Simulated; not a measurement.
This script for a single point from a YAML input of YPt₃, space group Pm-3m with the program's Python interface holds a mistake.

`ypt3.py`:
```python
"""YPt3 from YAML text."""

import dft as az

INPUT = """
crystal:
  lattice:
    - [4.069, 0.0, 0.0]
    - [0.0, 4.069, 0.0]
    - [0.0, 0.0, 4.069]
  atoms:
    - { symbol: "Y", position: [0.0, 0.0, 0.0] }
    - { symbol: Pt, position: [0.0, 0.5, 0.5] }
    - { symbol: Pt, position: [0.5, 0.0, 0.5] }
    - { symbol: Pt, position: [0.0, 0.0, 0.0] }
kpoints:
  mp_grid: { grid: [6, 6, 6] }
hamiltonian:
  xc: pbesol
scf:
  occupations: { method: cold, width: 0.05 }
  max_iter: 90
basis:
  ecutwfc: "470 eV"
output:
  forces: true
"""

outcome = az.Session.from_yaml(INPUT).plan().execute()
data = outcome.report

for key in ("converged", "n_iterations", "n_electrons", "n_kpoints", "n_pw", "n_symmetry_ops", "free_energy_ev", "fermi_energy_ev"):
    print(f"{key:18s} {data[key]}")

used = data["setup"]
print("cutoffs (eV):", used["ecut_ev"], used["ecutrho_ev"], " FFT grid:", used["fft_dense"])
print("cell volume {:.3f} A^3, {} symmetry operations".format(used["cell_volume_ang3"], used["n_sym_ops"]))
```

Output of `python ypt3.py`:
```text
Traceback (most recent call last):
  File "ypt3.py", line 29, in <module>
    outcome = az.Session.from_yaml(INPUT).plan().execute()
              ~~~~~~~~~~~~~~~~~~~~^^^^^^^
dft.RefusalError: atoms 0 (Y) and 3 (Pt) coincide: fractional positions [0.0, 0.0, 0.0] and [0.0, 0.0, 0.0] are 0.00e0 Å apart, within the symmetry tolerance 1e-5 (fractional) on every axis — remove the duplicate or separate the sites (indices count the expanded atom list at the failing check: the typed cell's during the `space_group:` round-trip, otherwise the final one with `supercell:` and `defects:` applied)
```

Why does it end like this?

The fault: two atoms stand on one site, or all but. The cap on steps that the faulty run carried goes too. The change:

Script `ypt3.py`:
```python
"""YPt3 from YAML text."""

import dft as az
import numpy as np

INPUT = """
crystal:
  lattice:
    - [4.069, 0.0, 0.0]
    - [0.0, 4.069, 0.0]
    - [0.0, 0.0, 4.069]
  atoms:
    - { symbol: "Y", position: [0.0, 0.0, 0.0] }
    - { symbol: Pt, position: [0.0, 0.5, 0.5] }
    - { symbol: Pt, position: [0.5, 0.0, 0.5] }
    - { symbol: Pt, position: [0.5, 0.5, 0.0] }
kpoints:
  mp_grid: { grid: [6, 6, 6] }
hamiltonian:
  xc: pbesol
scf:
  occupations: { method: cold, width: 0.05 }
basis:
  ecutwfc: "470 eV"
output:
  forces: true
"""

outcome = az.Session.from_yaml(INPUT).plan().execute()
data = outcome.report

energy = data["free_energy_ev"]
print("F of the YPt3 cell: {:.6f} eV = {:.6f} Ry = {:.6f} Ha".format(energy, energy / 13.605693, energy / 27.211386))
print("Fermi level {:.4f} eV, {} k-points, {} symmetry operations".format(data["fermi_energy_ev"], data["n_kpoints"], data["n_symmetry_ops"]))

# forces, one row an atom
forces = np.array(data["forces_ev_ang"])
norms = np.linalg.norm(forces, axis=1)
print("largest force {:.4f} eV/A on atom {}".format(norms.max(), norms.argmax()))
print(np.array2string(forces, precision=4, suppress_small=True))

used = data["setup"]
print("cutoffs (eV):", used["ecut_ev"], used["ecutrho_ev"], " FFT grid:", used["fft_dense"])
print("cell volume {:.3f} A^3, {} symmetry operations".format(used["cell_volume_ang3"], used["n_sym_ops"]))

print("doubts on the final state:", data["published_state_doubts"] or "none")
print("warnings:", sorted({n["data"]["kind"] for n in outcome.notices if n["data"].get("severity") in ("warning", "doubt")}) or "none")
```

After the fix:

```console
$ python ypt3.py
F of the YPt3 cell: -40950.519463 eV = -3009.807693 Ry = -1504.903847 Ha
Fermi level 19.7185 eV, 20 k-points, 48 symmetry operations
largest force 0.0000 eV/A on atom 1
[[-0.  0.  0.]
 [ 0.  0. -0.]
 [ 0. -0.  0.]
 [ 0. -0. -0.]]
cutoffs (eV): 470.0 1880.0  FFT grid: [30, 30, 30]
cell volume 67.369 A^3, 48 symmetry operations
doubts on the final state: none
warnings: none
```

What to keep in mind:
- Total energies depend on the potentials; only differences at equal settings carry meaning. A total without «per atom» is that of the cell as typed.
- The run is spin-unpolarised.
- For a metal this k-point mesh is coarse: on a finer one energies can move by several to tens of meV an atom and pressures by half a GPa or more, differences at one mesh by less.
- The zero of the levels is a convention of the potentials, so an absolute Fermi energy is no work function.
- Spin-orbit coupling, which matters for elements this heavy, is left out.
- The starting cell is as deposited in a crystallographic database; the results hold for this polymorph, which needn't be the stable one.
- Timing: 2.6 s on 1 thread of Arm Neoverse V2, with other jobs on the host, peak memory 0.4 GiB.
